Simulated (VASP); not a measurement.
## AlIr under changes of volume

One of the cells (13.420 Å³/atom); the others are scaled copies at fixed shape and fractional positions:

```
CELL_PARAMETERS angstrom
2.99405 0.00000 0.00000
0.00000 2.99405 0.00000
0.00000 0.00000 2.99405
ATOMIC_POSITIONS crystal
Ir 0.50000 0.50000 0.50000
Al 0.00000 0.00000 0.00000
```

The cell comes from a database or a generator and needn't be the stable form of this composition.

```yaml
Program: VASP 6.6.1
Functional: r2SCAN
Potentials_or_basis: VASP PAW PBE potentials, release 64 (Ir, Al)
Cutoff: 520 eV
k_mesh: 8 × 8 × 8
Occupations: fermi-dirac, width 0.05 eV
Spin: no spin polarisation
```

```csv
volume (Å³/atom),energy over the lowest point (meV/atom),pressure (GPa)
12.883,?,?
13.151,4.40,5.4
13.420,0.00,0.0
13.688,4.16,-4.8
13.957,15.96,-9.0
```

Task: What does the run at 12.883 Å³/atom give?

Result: Energy over the lowest point 18.36 meV/atom; pressure 11.4 GPa.

Worked out: A Birch-Murnaghan fit of order 2 (a polynomial in V^(-2/3)) to the other rows has its minimum at 13.42 Å³/atom with B0 = V·E''(V) = 253 GPa. It gives 18.12 meV/atom at 12.883 Å³/atom, against the run's 18.36, and -dE/dV = 11.2 GPa, against 11.4.

Energies are extrapolated to zero smearing.

Caveats: the PAW data sets were made with another functional, which shifts forces and pressure a little.

Time and hardware: 5 timed runs behind this (r2SCAN equation of state; inputs of 2 atoms) took 29 to 47 s of wall time each (median 42 s), on one MPI rank of Intel Xeon Platinum 8259CL (Skylake/Cascade Lake). Launch command: `mpirun -np 1 vasp_std > vasp.out`. The hosts were shared with other jobs, which can slow a run.
